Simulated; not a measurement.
# LaIn2: In vacancy

Level of theory: PBEsol, no spin polarisation, scalar-relativistic; plane waves to 420 eV (PAW set soft_2), k-mesh 3×3×3.

The relaxed host crystal (no gap at this level of theory):

```
In La
1.0
    -2.38186    3.79050    4.53121
     2.38186   -3.79050    4.53121
     2.38186    3.79050   -4.53121
In La
4 2
Direct
  0.71089 0.16063 0.55026
  0.28911 0.83937 0.44974
  0.11037 0.16063 0.94974
  0.88963 0.83937 0.05026
  0.69433 0.44433 0.25000
  0.30567 0.55567 0.75000
```

Supercell of 24 atoms, rows of the matrix [[-1,1,0],[1,1,2],[1,1,0]] times the cell vectors; In vacancy at (0.711, 0.161, 0.550) in fractions of the cell above. Atoms are relaxed at the host's cell, from a start shaken by 0.05 Å near the defect.

Distances from the empty In site (Å), by shell of the perfect crystal:

| shell | perfect crystal | relaxed, charge 0 |
| --- | --- | --- |
| 2 In | 2.88 | 2.62 |
| 2 In | 3.02 (3.01 to 3.03) | 3.24 (2.99 to 3.49) |
| 5 La | 3.43 | 3.40 (3.36 to 3.52) |
| 1 La | 3.89 | 3.85 |

```json
{"charge": "0", "gap of the cell on the mesh (eV)": "0.00"}
```

Formation energy of the neutral defect: 1.57 eV, taking atoms from and to the elements' standard states (no corrections for gases), so it belongs to those chemical potentials alone.

Relaxed cell at charge 0:

```
LaIn2 V_In charge 0
1.0
     4.7637   -7.5810    0.0000
     4.7637    7.5810    0.0000
     0.0000    0.0000    9.0624
In La
15 8
Direct
  0.2248 0.2724 0.6598
  0.2228 0.7764 0.1767
  0.7271 0.7747 0.6600
  0.2833 0.2232 0.3337
  0.7727 0.2270 0.8395
  0.7761 0.7162 0.3338
  0.2718 0.7274 0.8419
  0.0210 0.4761 0.6562
  0.4946 0.5048 0.1639
  0.5234 0.9784 0.6563
  0.0222 0.9772 0.1629
  0.9834 0.0162 0.8383
  0.5015 0.0456 0.3243
  0.4780 0.5214 0.8393
  0.9535 0.4978 0.3242
  0.8784 0.1213 0.4507
  0.3785 0.1223 0.9538
  0.3709 0.6284 0.4568
  0.8770 0.6209 0.9538
  0.1167 0.3728 0.0451
  0.6241 0.3755 0.5492
  0.6267 0.8827 0.0451
  0.1269 0.8724 0.5480
```

Caveats: small supercell, so energies and levels can be off by tenths of an eV; one random start near the defect, so other minima are possible.

Wall times, where recorded: PBEsol single point (24 atoms), 14 s; PBEsol cell relaxation (6 atoms), 41 s; PBEsol relaxation (23 atoms), 4 min. They ran on 8 threads of Arm Neoverse V1. Launch command: `dft run input.yaml --threads 8 --pin off --max-ram 14336MiB --backend cpu --events-out ev --progress --plain --runs-dir out`. This isn't a like-for-like benchmark. The machines were shared, so the times are rough. The program was a development build.
